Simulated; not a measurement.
A run of the program is set up as follows.

Contents of input:

```
crystal:
  lattice:
    - [4.15045226, 0.0, 0.0]
    - [0.0, 4.15045226, 0.0]
    - [0.0, 0.0, 5.96197231]
  atoms:
    - { symbol: Cd, position: [0.0, 0.0, 0.0] }
    - { symbol: Se, position: [0.5, 0.0, 0.27392259] }
    - { symbol: Se, position: [0.0, 0.5, 0.72607741] }
    - { symbol: Zn, position: [0.5, 0.5, 0.5] }
hamiltonian:
  xc: { exchange: pbe, correlation: pbe, exx: { coeff: 0.1, omega: 0.2 } }
  pseudopotentials: { kind: paw }
kpoints:
  mp_grid: { grid: [4, 4, 3] }
scf:
  occupations: { method: fermi_dirac, width: 0.05 }
output:
  forces: true
  stress: true
  eigenvalues: true
```

Task: What does it give for the band gap on the k mesh?

Result: 1.18 eV, direct.

Task: Predict the largest force.

Result: 0.055 eV/Å.

Stress tensor (GPa, compression positive):
```
1.38 0.00 0.00
0.00 1.38 0.00
0.00 0.00 1.06
```

Caveat: odd divisions of the mesh miss points on the zone boundary, where band edges often lie, so the gap on the mesh can be too wide; the PAW data sets come from PBE, with cores solved anew for the run's functional, which leaves a small shift of forces and pressure; the thresholds are loose for stress.

A run of the calculation behind this (4 atoms in its input) took 73 s of wall time on 2 threads of Intel Xeon at 2.7 GHz, with a peak memory of 1.8 GiB. Command: `dft run input.yaml --threads 2 --pin off --max-ram 5632MiB --backend cpu --events-out ev --progress --plain --runs-dir out`. The host was shared, so the time is rough. The program was a development build.
